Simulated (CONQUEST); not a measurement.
Runs of CONQUEST 1.3 on GaN. The structure is cubic, space group F-43m (No. 216). The conventional cell has a = 4.507 Å, b = 4.507 Å, c = 4.507 Å, α = 90.00°, β = 90.00°, γ = 90.00°. Around Ga (site symmetry -43m) lie 4 N at 1.95 Å. Around N (site symmetry -43m) lie 4 Ga at 1.95 Å. The cell is a database's computed one.

| task | potentials or basis | cell | k mesh | gap on the mesh (eV) | pressure (GPa) | largest force (eV/Å) |
| --- | --- | --- | --- | --- | --- | --- |
| single point | PseudoDojo NC PBE, SZP, grid cutoff 150 Ha | as given | 6 × 6 × 4 | 2.20 | 9.9 | - |
| single point | PseudoDojo NC PBE, SZP, grid cutoff 150 Ha | as given | 5 × 5 × 4 | 2.20 | 9.9 | - |
| single point | PseudoDojo NC PBE, SZP, grid cutoff 150 Ha | as given | 7 × 7 × 5 | 2.20 | 9.9 | - |
| single point | PseudoDojo NC PBE, DZP, grid cutoff 80 Ha | atoms moved at random, drawn with an rms of 0.05 Å | 8 × 8 × 6 | 1.76 | 9.1 | 0.57 |
| single point | PseudoDojo NC PBE, DZP, grid cutoff 200 Ha | atoms moved at random, drawn with an rms of 0.05 Å | 8 × 8 × 6 | 1.76 | 9.1 | 0.55 |
| single point | PseudoDojo NC PBE, DZP, grid cutoff 150 Ha | atoms moved at random, drawn with an rms of 0.05 Å | 8 × 8 × 6 | 1.76 | 8.8 | 0.55 |
| single point | PseudoDojo NC PBE, SZP, grid cutoff 150 Ha | as given | 10 × 10 × 7 | 2.20 | 9.9 | - |
| single point | PseudoDojo NC PBE, SZP, grid cutoff 150 Ha | as given | 8 × 8 × 6 | 2.20 | 9.9 | - |
| single point | PseudoDojo NC PBE, DZP, grid cutoff 150 Ha | as given | 8 × 8 × 6 | (a) | 8.7 | - |
| single point | PseudoDojo NC PBE, DZP, grid cutoff 300 Ha | atoms moved at random, drawn with an rms of 0.05 Å | 8 × 8 × 6 | 1.76 | 8.8 | 0.56 |

Alike in all rows: level PBE; no spin polarisation; smearing fermi-dirac 0.05 eV.

Problem. Fill in the values left out.

Solution. (a) 1.84.

Caveats: the basis of atomic orbitals isn't converged, which shifts pressures, moduli and gaps; the atomic basis is small (some runs); the run breaks the cell's symmetry a little (some runs); the box holds several primitive cells, so bands are folded and the points are those of the box's own zone (some runs); an odd mesh through Γ misses points on the zone boundary, where band edges often lie (some runs).

A k mesh can miss the band edges, and the runs leave out spin-orbit coupling on Ga.

Cost: 10 timed runs behind this (PBE single point) took 51 s to 2.7 min of wall time each (median 1.7 min), on one thread of various AMD EPYC and Intel Xeon processors. Launch command: `Conquest`. The hosts were shared, so the times are rough.
